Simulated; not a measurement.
Space group R-3m:H (No. 166). a = 3.254 Å, b = 3.254 Å, c = 24.992 Å, α = 90.00°, β = 90.00°, γ = 120.00°
| atom | site | symmetry | x | y | z |
| --- | --- | --- | --- | --- | --- |
| Nb | 6c | 3m | 0.6667 | 0.3333 | 0.7143 |
| C | 3a | -3m | 0.0000 | 0.0000 | 0.0000 |
| S | 6c | 3m | 0.3333 | 0.6667 | 0.8872 |

Equation of state of this Nb$_{2}$CS$_{2}$ structure (not necessarily the ground state), with shape and atoms relaxed at each volume where symmetry leaves them free. It has no gap at any of these volumes. Level of theory: DFT PBE+D3(BJ), scalar-relativistic, plane waves, PAW.

Cutoff 420 eV; k points 12×12×12 on the computed 5-atom cell (Γ-centred); Gaussian smearing, width 0.10 eV; no spin polarisation.

| V (Å³/atom) | E − E(largest V) (meV/atom) | P (GPa) |
| --- | --- | --- |
| 13.442 | 54.87 | 15.59 |
| 13.900 | 18.44 | 10.07 |
| 14.358 | -3.85 | 5.69 |
| 14.816 | -15.13 | 2.37 |
| 15.275 | -18.25 | -0.02 |
| 15.733 | -15.82 | -1.53 |
| 16.191 | -10.07 | -2.36 |
| 16.802 | 0.00 | -2.73 |

Question: Fit a third-order Birch–Murnaghan equation to E(V).

Answer: V0 = 15.29 Å³/atom, B0 = 61 GPa, B0' = 12.4. B0' is unusual or poorly fixed by this range.

Wall time of the runs with 5 atoms in the input, where recorded: PBE+D3(BJ) cell relaxation, 59 s on one thread of Intel Xeon Platinum 8488C (Sapphire Rapids); PBE+D3(BJ) fixed-volume relaxation (7 runs), 1.8 to 2.2 min each on one thread (processor not recorded). Each time covers all that its run computed. Some hosts were shared, so the times are rough. The program was a development build.
